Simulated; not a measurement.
**HgTe: a faulty run and its cure**

The input below was meant for crystalline HgTe, with PBEsol, plane waves and PAW.

```yaml
crystal:
  lattice:
    - [4.6554375016, 0.0, 0.0]
    - [-2.3277187508, 4.0317271421, 0.0]
    - [0.0, 0.0, 10.42318864]
  atoms:
    - { symbol: Hg, position: [0.31614153, 0.31614153, 0.0], spin: 2.0 }
    - { symbol: Hg, position: [0.0, 0.68385847, 0.6666666667] }
    - { symbol: Hg, position: [0.68385847, 0.0, 0.3333333333] }
    - { symbol: Te, position: [0.48557095, 0.48557095, 0.5] }
    - { symbol: Te, position: [0.0, 0.51442905, 0.1666666667] }
    - { symbol: Te, position: [0.51442905, 0.0, 0.8333333333] }
basis:
  ecutwfc: 420
kpoints:
  mp_grid: { grid: [6, 6, 4] }
hamiltonian:
  xc: pbesol
scf:
  occupations: { method: gaussian, width: 0.02 }
output:
  forces: true
  stress: true
  eigenvalues: true
  populations: true
magnetization:
  spin_polarized: false
```

Command:

```bash
dft run input.yaml --threads 1 --pin off --max-ram 2560MiB --backend cpu --events-out ev --progress --plain --runs-dir out
```

Output, shortened:

```text
Error: inconsistent input (magnetization.spin_polarized): false but per-atom `spin:`, `per_species`, `initial_magnetization`, `magnetic_field`, or `spin_locking` is set
```

**Question.** Why did this happen?

**Answer.** The fault is starting moments without spin polarisation. Moments need two spin channels. The cure is the moments removed, as this run is meant to be without spin (a magnetic crystal would need spin polarisation switched on instead).

Fix:

```diff
 crystal:
   atoms:
-    - { symbol: Hg, position: [0.31614153, 0.31614153, 0.0], spin: 2.0 }
+    - { symbol: Hg, position: [0.31614153, 0.31614153, 0.0] }
-magnetization:
-  spin_polarized: false
```

Result of the mended run: a pressure of -1.70 GPa, a largest force of 0.032 eV/Å, a gap on the mesh of 0.61 eV.

The mended run took 34 s on 1 thread of Intel(R) Xeon(R) Platinum 8259CL CPU @ 2.50GHz (Skylake/Cascade Lake) (shared host), peak memory 0.57 GiB.

This form isn't the usual stable structure of the compound.